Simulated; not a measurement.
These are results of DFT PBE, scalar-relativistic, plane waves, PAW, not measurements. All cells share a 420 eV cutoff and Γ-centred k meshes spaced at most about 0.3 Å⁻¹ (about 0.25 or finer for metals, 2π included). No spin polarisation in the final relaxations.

All energies are static (0 K, no zero-point motion).

Two relaxed structures of Hf3Ge:

A.

```xyz
4
Lattice="5.0981 0.0000 0.0000 -2.5490 4.4151 0.0000 0.0000 0.0000 5.1951" Properties=species:S:1:pos:R:3 pbc="T T T"
Hf    0.0000    2.9434    2.5976
Hf    2.5490    1.4717    2.5976
Hf    0.0000    0.0000    2.5976
Ge    0.0000    0.0000    0.0000
```

B.

```xyz
4
Lattice="-2.0937 2.0937 4.6438 2.0937 -2.0937 4.6438 2.0937 2.0937 -4.6438" Properties=species:S:1:pos:R:3 pbc="T T T"
Hf    0.0000    2.0937    2.3219
Hf    2.0937    0.0000    2.3219
Hf    0.0000    0.0000    4.6438
Ge    0.0000    0.0000    0.0000
```

Task: Which is lower in energy, and by how much?

Result: B is lower, by 1.18 eV/atom. A has space group P6/mmm (No. 191), 29.2 Å³/atom and no gap on its mesh; B has the TiAl3 (D0_22) type, space group I4/mmm (No. 139), 20.4 Å³/atom and no gap. Counting Hf atoms around Ge (those within 1.25 times the shortest such distance or 1.15 times the sum of covalent radii), A has Ge 2 and B has Ge 12. The denser one is the lower, and pressure would at first widen the difference. Origin: A was invented; B is a Materials Project cell, relaxed.

These runs have no spin–orbit coupling, which can matter for Hf. Cells relaxed within their symmetry can be saddle points.

Timing: of two of the runs behind this (PBE cell relaxation; inputs of 4 atoms), the shorter took 3.3 min of wall time and the longer 7.6 min, on one thread of Intel Xeon at 2.7 GHz. Launch command: `dft run input.yaml --threads 1 --pin off --max-ram 2560MiB --backend cpu --events-out ev --progress --plain --runs-dir out`. The hosts were shared, so the times are rough. The program was a development build.
